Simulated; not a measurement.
# LiH₂ClO: 17O NMR of the central transition

Cell: a Materials Project structure (computed, not necessarily an observed phase).

Space group Cmcm (No. 63); a = 7.6697, b = 7.8478, c = 7.7083 Å.

| site | Wyckoff | site symmetry | x | y | z |
| --- | --- | --- | --- | --- | --- |
| Li1 | 4b | 2/m.. | 0.5000 | 0.0000 | 0.0000 |
| Li3 | 4c | m2m | 0.5000 | 0.6797 | 0.7500 |
| H | 16h | 1 | 0.3993 | 0.6885 | 0.0697 |
| Cl | 8g | ..m | 0.2563 | 0.0297 | 0.2500 |
| O | 8f | m.. | 0.5000 | 0.2610 | 0.5063 |

One atom of each set is listed; the run and its k-mesh use a cell of 20 atoms with edges of 5.49, 5.49, 7.71 Å.

All values are calculated (DFT, PBE, plane waves and PAW, scalar-relativistic, 420 eV cutoff, Γ-centred 4×4×3 k-points, Fermi–Dirac smearing 0.02 eV), not measured.

17O has I = 5/2 and Q = -25.58 mb (Pyykkö 2018); at 28.2 T its Larmor frequency is ν₀ = 162.8 MHz. Only the quadrupole interaction is simulated: positions count from each site's isotropic chemical shift, and J coupling is left out, as are shift anisotropy and dipolar coupling, which fast spinning averages.

Simulated pattern of one O site (fast magic-angle spinning, Gaussian broadening 0.2 kHz):

(offset (kHz), height): (-7.478, 0), (-7.276, 0), (-7.074, 4), (-6.872, 8), (-6.671, 8), (-6.469, 9), (-6.267, 15), (-6.065, 20), (-5.863, 21), (-5.661, 22), (-5.459, 23), (-5.258, 24), (-5.056, 25), (-4.854, 26), (-4.652, 28), (-4.450, 30), (-4.248, 33), (-4.046, 40), (-3.845, 79), (-3.643, 100), (-3.441, 80), (-3.239, 74), (-3.037, 78), (-2.835, 89), (-2.634, 74), (-2.432, 60), (-2.230, 53), (-2.028, 48), (-1.826, 45), (-1.624, 42), (-1.422, 39), (-1.221, 37), (-1.019, 35), (-0.817, 34), (-0.615, 32), (-0.413, 31), (-0.211, 28), (-0.010, 9), (0.192, 0), (0.394, 0)

Question: Which |C_Q| and η does the pattern imply?

Answer: The pattern spans 7.01 kHz before broadening and its centre of gravity is at -3.07 kHz, which fixes P_Q; the places of the horns and steps fix η. That gives P_Q = 9.12 MHz, |C_Q| = 8.39 MHz and η = 0.74. The sign of C_Q can't be read from the pattern.

The largest force is 0.3 eV/Å, so the atoms aren't at the calculated equilibrium and relaxing them would move these values.

Timing: the run behind this (20 atoms in its input) took 14 s of wall time on one thread of Arm Neoverse V2. Command: `dft run input.yaml --threads 1 --pin off --max-ram 2560MiB --backend cpu --events-out ev --progress --plain --runs-dir out`. The host was shared, so the time is rough. The program was a development build.
